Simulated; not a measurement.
This script for the program's Python interface starts 4 runs on La₂O₃, space group P-3m1. What input does the engine get in each?

Script `run_lattice.py`:
```python
"""How the lattice of La2O3 depends on the functional."""

from dataclasses import dataclass
import logging
import sys

import dft
import numpy as np

logging.basicConfig(stream=sys.stdout, format="[%(levelname)s] %(message)s")
logger = logging.getLogger("calc")
logger.setLevel(logging.INFO)


@dataclass(frozen=True)
class Options:
    occupations: str = "Fixed"
    kgrid: tuple[int, ...] = (6, 6, 4)
    fmax: float = 0.005


settings = Options()

def edges_and_angles(cell):
    cell = np.asarray(cell)
    a, b, c = np.linalg.norm(cell, axis=1)
    cosines = cell[1] @ cell[2] / (b * c), cell[0] @ cell[2] / (a * c), cell[0] @ cell[1] / (a * b)
    return (a, b, c, *np.degrees(np.arccos(cosines)))


def main() -> None:
    vectors = np.array([
        [3.930778, 0.0, 0.0],
        [-1.965389, 3.404153, 0.0],
        [0.0, 0.0, 6.111954],
    ])
    system = (
        dft.Lattice.of(vectors)
        .atom("La", (2 / 3, 1 / 3, 0.753764))
        .atom("La", (1 / 3, 2 / 3, 0.246236))
        .atom("O", (2 / 3, 1 / 3, 0.354109))
        .atom("O", (1 / 3, 2 / 3, 0.645891))
        .atom("O", (0.0, 0.0, 0.0))
    )

    calc = (
        system.calculation()
        .basis(21 * dft.Ha)
        .occupations(settings.occupations)  # whole-number filling, right only where there is a gap
        .kpoints(*settings.kgrid)  # the mesh must be finer for metals
        .relax(cell=True, force_tolerance=settings.fmax)  # relax until the tolerances are met
    )

    levels = [("revpbe", "d3bj"), ("rpbe", "none"), ("pbe", "d3bj"), ("r2scan", "d4")]
    logger.info("level            a       b       c    alpha   beta  gamma  V/atom  steps")
    for name, dispersion in levels:
        seen = []
        run = calc.functional(name, dispersion=dispersion).session().plan()
        done = run.execute(on_event=lambda e: seen.append(e) if e["event"] == "relax_step" else None)
        cell = done.lattice.cell_ang
        label = name if dispersion == "none" else f"{name}+{dispersion}"
        print("{:13s} {:7.4f} {:7.4f} {:7.4f} {:6.2f} {:6.2f} {:6.2f}".format(label, *edges_and_angles(cell)), f"{abs(np.linalg.det(cell)) / len(done.lattice.sites):7.3f} {len(seen):5d}")


if __name__ == "__main__":
    main()
```

Run 1:
```yaml
crystal:
  lattice:
    - [3.930778, 0.0, 0.0]
    - [-1.965389, 3.404153, 0.0]
    - [0.0, 0.0, 6.111954]
  atoms:
    - { symbol: La, position: [0.6666666666666666, 0.3333333333333333, 0.753764] }
    - { symbol: La, position: [0.3333333333333333, 0.6666666666666666, 0.246236] }
    - { symbol: O, position: [0.6666666666666666, 0.3333333333333333, 0.354109] }
    - { symbol: O, position: [0.3333333333333333, 0.6666666666666666, 0.645891] }
    - { symbol: O, position: [0.0, 0.0, 0.0] }
basis:
  ecutwfc: 571.4391111657479
kpoints:
  mp_grid:
    grid: [6, 6, 4]
hamiltonian:
  xc: revpbe
  dispersion: d3bj
scf:
  occupations:
    method: fixed
relax:
  f_tol: 0.005
  cell: {}
```

Run 2, against run 1:
```diff
-  xc: revpbe
-  dispersion: d3bj
+  xc: rpbe
+  dispersion: none
```

Run 3, against run 1:
```diff
-  xc: revpbe
+  xc: pbe
```

Run 4, against run 1:
```diff
-  xc: revpbe
-  dispersion: d3bj
+  xc: r2scan
+  dispersion: d4
```

```console
$ python run_lattice.py
[INFO] level            a       b       c    alpha   beta  gamma  V/atom  steps
revpbe+d3bj    3.9237  3.9237  6.0989  90.00  90.00 120.00  16.263     5
rpbe           3.9637  3.9637  6.2893  90.00  90.00 120.00  17.115     7
pbe+d3bj       3.9224  3.9224  6.1006  90.00  90.00 120.00  16.257     6
r2scan+d4      3.9288  3.9288  6.0961  90.00  90.00 120.00  16.298     5
```

From smallest to largest: PBE+D3BJ (16.26 Å³ an atom, -0.6 % against the start), revPBE+D3BJ (16.26 Å³ an atom, -0.6 % against the start), r2SCAN+D4 (16.30 Å³ an atom, -0.4 % against the start) and RPBE (17.11 Å³ an atom, +4.6 % against the start). The spread is 5.3 % in volume.

The structure comes from a database of computed cells and needn't be a stable or known phase. Finished in 2.4 min on 1 thread of Arm Neoverse V2, on a shared host, peak memory 0.72 GiB.

(A comment or docstring line of the script was reworded after the run, the code is as it ran.)
